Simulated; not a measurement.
Ag3Sb squeezed and stretched

A database entry relaxed whole under r2SCAN (Pmmn):

```xyz
8
Lattice="4.8694 0.0000 0.0000 0.0000 6.0057 0.0000 0.0000 0.0000 5.3314" Properties=species:S:1:pos:R:3 pbc="T T T"
Ag    0.0000    1.5121    0.8144
Ag    0.0000    4.4936    0.8144
Ag    2.4347    4.5150    4.5170
Ag    2.4347    1.4907    4.5170
Ag    2.4347    0.0000    1.7396
Ag    0.0000    3.0029    3.5919
Sb    0.0000    0.0000    3.5718
Sb    2.4347    3.0029    1.7596
```

The cell was scaled uniformly, its shape held, and the atoms relaxed at each volume with plane-wave PAW DFT (r2SCAN, 500 eV, 7×6×7 Γ-centred mesh, fermi-dirac occupations of width 0.100 eV; no spin, no spin-orbit coupling). One row is withheld.

```
volume (Å³/atom)  energy over the lowest (meV/atom)  pressure (GPa)
          18.320                               20.5            6.11
          18.710                                8.6            3.79
          19.099                                  ?               ?
          19.489                                0.0           -0.02
          19.879                                2.1           -1.59
          20.269                                7.7           -2.96
          20.658                               16.4           -4.16
```

Task: Fit the pressures of the other rows to the third-order Birch-Murnaghan form.

Result: With f = [(V₀/V)^(2/3) − 1]/2 and P = 3B₀f(1 + 2f)^(5/2)[1 + 3(B₀′ − 4)f/2], least squares gives V₀ = 19.48 Å³ an atom, B₀ = 83.6 GPa and B₀′ = 5.6; the rows miss the fit by less than 0.01 GPa. The slope of the energies differs from these pressures by less than 0.05 GPa.

Task: What does the withheld row hold?

Result: The fit gives 1.76 GPa at 19.099 Å³; the run gave 1.75 GPa and 2.0 meV an atom.

Caveats: the shape of the cell was held, so B₀ is an upper bound where the axes differ in stiffness; 0 K, fixed nuclei; the symmetry was kept, and this need not be the phase that is stable at 0 K; one mesh for all volumes; pressure is positive in compression.

Time and hardware: 8 timed runs behind this (inputs of 8 atoms) took 63 s to 2.2 min of wall time each (median 80 s), on 2 threads of AMD EPYC 9R45 (Zen 5). Launch command: `dft run input.yaml --threads 2 --pin off --max-ram 5632MiB --backend cpu --events-out ev --progress --plain --runs-dir out`. The hosts were shared, and the program was a development build.
